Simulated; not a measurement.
**Response of SnP to small distortions**

```
Sn P
1.0
    -1.91550    1.91550    2.98150
     1.91550   -1.91550    2.98150
     1.91550    1.91550   -2.98150
Sn P
1 1
Direct
  0.00000 0.00000 0.00000
  0.42800 0.42800 0.00000
```

Atoms are numbered in the order listed.

The cell is COD entry 4343767, as deposited and not checked against the literature; nothing was relaxed.

No spin–orbit coupling, which matters for the heavy atoms here.

Method: DFT, PBE, all-electron PAW with datasets made for the crystal, scalar-relativistic.

Sampling and basis: a Γ-centred 11×11×13 k mesh, Fermi–Dirac smearing of 0.05 eV, cutoff 240 eV (chosen by the program for this cell), no spin polarisation; this mesh doesn't keep the crystal's whole symmetry, which leaves small spurious terms.

The unchanged cell is at 3.25 GPa.

In a metal, stresses and small energies carry noise from the k mesh.

x, y and z are the Cartesian axes of the cell as listed; fractional coordinates follow a strain, and an engineering shear is twice the off-diagonal strain component.

Question: One change gave: energy change under 1 meV/atom; stress change (xx, yy, zz, yz, xz, xy) 0.02, 0.02, 0.00, 0.02, 0.02, 0.66 GPa, compression positive. Which change was it?
A. xy engineering shear strain of -1 %
B. xy engineering shear strain of +2 %
C. atom 1 (Sn) moved by (0.0849, 0.0849, 0.0000) Å

Answer: A. For xy engineering shear strain of +2 %: energy change +2 meV/atom; stress change (xx, yy, zz, yz, xz, xy) 0.09, 0.09, -0.03, 0.02, 0.02, -1.41 GPa, compression positive. For atom 1 (Sn) moved by (0.0849, 0.0849, 0.0000) Å: energy change +13 meV/atom; stress change (xx, yy, zz, yz, xz, xy) 0.73, 0.73, -0.18, 0.13, 0.13, 1.04 GPa, compression positive; change of the force on Sn1 (-0.332, -0.332, 0.016) eV/Å.

Question: What force constant does this one finite step give for Sn1 along its displacement (all its periodic images move with it)?

Answer: k = −ΔF·u/|u|² = 3.91 eV/Å², so the force pulls the atom back.

Cost: 4 timed runs behind this (inputs of 2 atoms) needed 1.8 to 2.2 min of wall time each, on one thread (processor not recorded). The program was a development build.
